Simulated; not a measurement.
A run on Mg2PbO4 (Pbam) from a database structure left the output below. The starting cell comes from a relaxation with PBE.

Structure:
```
CELL_PARAMETERS angstrom
5.28628 0.00000 0.00000
0.00000 10.26782 0.00000
0.00000 0.00000 3.21205
ATOMIC_POSITIONS crystal
Mg 0.02137 0.28594 0.00000
Mg 0.47863 0.78594 0.00000
Mg 0.52137 0.21406 0.00000
Mg 0.97863 0.71406 0.00000
Pb 0.00000 0.00000 0.50000
Pb 0.50000 0.50000 0.50000
O 0.23202 0.82293 0.50000
O 0.21061 0.09950 0.00000
O 0.28939 0.59950 0.00000
O 0.26798 0.32293 0.50000
O 0.73202 0.67707 0.50000
O 0.71061 0.40050 0.00000
O 0.78939 0.90050 0.00000
O 0.76798 0.17707 0.50000
```

What the program printed (shortened):
```
Crystal: 14 atoms, lattice volume = 174.346 Å³
Basis set: ecut = 500 eV, 4413 PW (Γ)
Bands: 72, of which v1, the nominal top of the filled ones, is band 58 counted from 1 (57 counted from 0)
Symmetry: 8 space group operations
Space group: Pbam (ITA 55)
k-points: 30 of 64
preconditioner: auto → Resta (q_TF=auto, 2.549 Å⁻¹)  ε∞=3.3  [insulator: Δε(μ)=1.539 eV  σ=0.020 eV  ℏωp=25.8 eV]
SCF 1 converged in 8 iterations: F = -36103.827683 eV  dr2 = 3.79e-8
relax step 1: F+E_penalty+E_count = -36103.82768289 eV  max|allowed force component| = 2.237e-1 eV/Å  Δτ_max = 0.0000 Å  P = -5.280 GPa  Ω = 174.346 Å³
SCF 2 converged in 7 iterations: F = -36103.930073 eV  dr2 = 3.52e-7
relax step 2: F+E_penalty+E_count = -36103.93007270 eV  max|allowed force component| = 1.666e-1 eV/Å  Δτ_max = 0.0187 Å  P = -0.374 GPa  Ω = 168.615 Å³
SCF 3 converged in 6 iterations: F = -36103.944590 eV  dr2 = 1.22e-6
relax step 3: F+E_penalty+E_count = -36103.94459022 eV  max|allowed force component| = 6.037e-2 eV/Å  Δτ_max = 0.0150 Å  P = -0.089 GPa  Ω = 167.914 Å³
SCF 4 converged in 6 iterations: F = -36103.946399 eV  dr2 = 1.65e-7
relax step 4: F+E_penalty+E_count = -36103.94639919 eV  max|allowed force component| = 3.056e-2 eV/Å  Δτ_max = 0.0064 Å  P = +0.010 GPa  Ω = 167.608 Å³
SCF 5 converged in 5 iterations: F = -36103.946945 eV  dr2 = 3.70e-8
relax step 5: F+E_penalty+E_count = -36103.94694480 eV  max|allowed force component| = 2.017e-2 eV/Å  Δτ_max = 0.0025 Å  P = +0.031 GPa  Ω = 167.587 Å³
SCF 6 converged in 8 iterations: F = -36103.947166 eV  dr2 = 3.34e-9
relax step 6: F+E_penalty+E_count = -36103.94716589 eV  max|allowed force component| = 2.358e-2 eV/Å  Δτ_max = 0.0228 Å  P = -0.031 GPa  Ω = 167.431 Å³
SCF 7 converged in 7 iterations: F = -36103.947743 eV  dr2 = 2.78e-8
relax step 7: F+E_penalty+E_count = -36103.94774265 eV  max|allowed force component| = 8.795e-3 eV/Å  Δτ_max = 0.0140 Å  P = +0.041 GPa  Ω = 167.494 Å³
SCF 8 converged in 6 iterations: F = -36103.947816 eV  dr2 = 1.24e-8
relax step 8: F+E_penalty+E_count = -36103.94781578 eV  max|allowed force component| = 1.537e-3 eV/Å  Δτ_max = 0.0037 Å  P = -0.003 GPa  Ω = 167.521 Å³
SCF 9 converged in 6 iterations: F = -36103.944918 eV  dr2 = 4.67e-11
relax step 9: F+E_penalty+E_count = -36103.94491775 eV  max|allowed force component| = 1.597e-3 eV/Å  Δτ_max = 0.0000 Å  P = +0.012 GPa  Ω = 167.521 Å³  (SCF on a basis re-selected at this cell)
SCF converged after 6 iterations
Free energy (F): -36103.944918 eV
Fermi energy:    8.228635 eV
--- Per-component energies (eV) ---
  E_band       = -1443.355982
  E_kinetic    = 2308.918865
  E_local      = -10724.035725
  E_nonlocal   = 1476.226583
  E_hartree    = 3950.766104
  E_xc         = -1109.032003
  E_vxc        = -1290.552221
  E_paw        = -23362.040925
  E_vpaw       = -1201.246716
  E_vtau       = 85.793137
  E_ewald      = -8646.326439
  E_core_change = 1.570645
--- Forces (eV/Å), atoms counted from 1 ---
  atom   1  Mg    -0.00160      0.00056      0.00000
  atom   2  Mg      0.00160      0.00056      0.00000
  atom   3  Mg    -0.00160    -0.00056      0.00000
  atom   4  Mg      0.00160    -0.00056      0.00000
  atom   5  Pb      0.00000      0.00000      0.00000
  atom   6  Pb      0.00000      0.00000      0.00000
  atom   7  O       0.00080    -0.00129      0.00000
  atom   8  O     -0.00069    -0.00038      0.00000
  atom   9  O       0.00069    -0.00038      0.00000
  atom  10  O     -0.00080    -0.00129      0.00000
  atom  11  O       0.00080      0.00129      0.00000
  atom  12  O     -0.00069      0.00038      0.00000
  atom  13  O       0.00069      0.00038      0.00000
  atom  14  O     -0.00080      0.00129      0.00000
--- Stress (GPa, compression-positive) ---
        0.018068       0.000000       0.000000
        0.000000       0.010781       0.000000
        0.000000       0.000000       0.008218
  P = ⅓ Tr σ = 0.0124 GPa (0.124 kbar)
--- Relaxed structure (8 steps of the walk, 8 accepted, 1 SCFs on fresh bases) ---
  F+E_penalty+E_count = -36103.94491775 eV   max|allowed force component| = 1.597e-3 eV/Å
  cell:  # Å, volume = 167.5209 Å³
    - [5.213547, 0.000000, 0.000000]
    - [0.000000, 10.158039, 0.000000]
    - [0.000000, 0.000000, 3.163195]
  atoms:
    - { symbol: Mg, position: [0.020638, 0.284697, 0.000000] }
    - { symbol: Mg, position: [0.479362, 0.784697, 0.000000] }
    - { symbol: Mg, position: [0.520638, 0.215303, 0.000000] }
    - { symbol: Mg, position: [0.979362, 0.715303, 0.000000] }
    - { symbol: Pb, position: [0.000000, 0.000000, 0.500000] }
    - { symbol: Pb, position: [0.500000, 0.500000, 0.500000] }
    - { symbol: O, position: [0.228429, 0.821873, 0.500000] }
    - { symbol: O, position: [0.213115, 0.097588, 0.000000] }
    - { symbol: O, position: [0.286885, 0.597588, 0.000000] }
    - { symbol: O, position: [0.271571, 0.321873, 0.500000] }
    - { symbol: O, position: [0.728429, 0.678127, 0.500000] }
    - { symbol: O, position: [0.713115, 0.402412, 0.000000] }
    - { symbol: O, position: [0.786885, 0.902412, 0.000000] }
    - { symbol: O, position: [0.771571, 0.178127, 0.500000] }
```

Problem. Which of these blocks stood in the input: relax, gw, phonons, dielectric, magnetization (spin_orbit)?

Solution. relax. The relax steps with a changing cell volume need the relax block with cell.

Problem. Which k mesh was typed?

Solution. 4×2×8, Γ-centred. The answer isn't unique; the calculation gave this one.

Problem. How were the bands filled?

Solution. With smearing of width σ = 0.02 eV (Fermi-Dirac in this run).

Problem. Which functional?

Solution. r2SCAN. The term E_vtau belongs to a meta-GGA, which reads the kinetic-energy density. Close relatives of this functional can't be ruled out from these lines alone.

Wall time 16 s on 1 × NVIDIA H100 80GB HBM3 with 2 threads of AMD EPYC 7R13 Processor (Zen 3), on a shared host, load about 1.0 per core; peak host memory 1.5 GiB.

Spin-unpolarised throughout; all numbers are computed.
